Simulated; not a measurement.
Here is a calculation.

File input.yaml:

```yaml
crystal:
  lattice:
    - [-3.1825, 3.1825, 2.7285]
    - [3.1825, -3.1825, 2.7285]
    - [3.1825, 3.1825, -2.7285]
  atoms:
    - { symbol: Sn, position: [0.842, 0.658, 0.5] }
    - { symbol: Sn, position: [0.342, 0.842, 0.184] }
    - { symbol: Sn, position: [0.158, 0.342, 0.5] }
    - { symbol: Sn, position: [0.658, 0.158, 0.816] }
    - { symbol: Co, position: [0.75, 0.75, 0.0], spin: 1.5 }
    - { symbol: Co, position: [0.25, 0.25, 0.0], spin: 1.5 }
hamiltonian:
  xc: pbesol
  pseudopotentials: { kind: paw }
magnetization:
  spin_polarized: true
  initial_magnetization: 3.0
  spin_locking: { lock_magnetization: hard }
kpoints:
  mp_grid: { grid: [6, 6, 6] }
scf:
  occupations: { method: fermi_dirac, width: 0.05 }
  lower_state_search: "off"
output:
  forces: true
  stress: true
  eigenvalues: true
  write_density: true
  write_potential: true
  elf: true
  volumetric_format: npy
```

Potentials or basis: built-in PAW.

The run is started by

```bash
$ dft run input.yaml --threads 2 --pin off --max-ram 5632MiB --backend cpu --events-out ev --progress --plain --runs-dir out
```

Predict the largest force.

0.729 eV/Å.

What does it give for the pressure?

0.1 GPa.

Stress tensor (GPa, compression positive):
```
 1.62  0.00  0.00
 0.00  1.62  0.00
 0.00  0.00 -2.87
```

Caveat: the total moment is fixed, so each spin has its own Fermi level; the PAW data sets come from PBE, with cores solved anew for the run's functional, which leaves a small shift of forces and pressure; the thresholds are loose for stress.

The PBEsol single point behind this (6 atoms in its input) took 35 s of wall time on 2 threads of Arm Neoverse N1, with a peak memory of 0.58 GiB. The host was shared with other jobs. The program was a development build.
